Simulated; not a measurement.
## Zone-centre phonons of YRh at 5 GPa: input and output

Method: DFT PBEsol, scalar-relativistic, plane waves, PAW.

Launched with:
```bash
dft run input.yaml --threads 1 --pin off --max-ram 3072MiB --backend cpu --events-out ev --progress --plain --runs-dir out
```

Input (bare energies are in eV):
```yaml
crystal:
  lattice:
    - [3.3416351529, 0.0, 0.0]
    - [0.0, 3.3416351529, 0.0]
    - [0.0, 0.0, 3.3416351529]
  atoms:
    - { symbol: "Y", position: [0.5, 0.5, 0.5] }
    - { symbol: Rh, position: [0.0, 0.0, 0.0] }
basis:
  ecutwfc: 420
kpoints:
  mp_grid: { grid: [12, 12, 12] }
hamiltonian:
  xc: pbesol
scf:
  occupations: { method: fermi_dirac, width: 0.15 }
output:
  eigenvalues: true
phonons:
  method: dfpt
  eigenvectors: true
```

Results section of the output:
```
--- Phonons (Γ-DFPT): 2 representative perturbations + reference, on 196 of 1728 k-points (Σ response iterations 6) ---
  k mesh reduced under 8 symmetry operations, with k and −k counted as one. Each operation leaves every solved perturbation unchanged. A smaller set is not used because it would not reduce the number of displacements ...
  ASR residual: 4.148e-4 → 0.000e0 eV/Å²; symmetrization residual: 3.481e-5 eV/Å²
  ASR residual per site (eV/Å²): 1.59e-4 4.15e-4
  Γ frequencies (cm⁻¹): 0.00 0.00 0.00 157.14 157.14 157.14
  non-analytic LO–TO correction: not included (Born effective charges unavailable; polar crystals: no LO–TO splitting at Γ)
```

The run took 29 s on 1 thread of Arm Neoverse V2, with other jobs on the host, peak memory 0.66 GiB.

In a metal, frequencies and elastic constants depend on the k mesh and the smearing, soft modes and shear constants most. Other phases may be more stable at this pressure.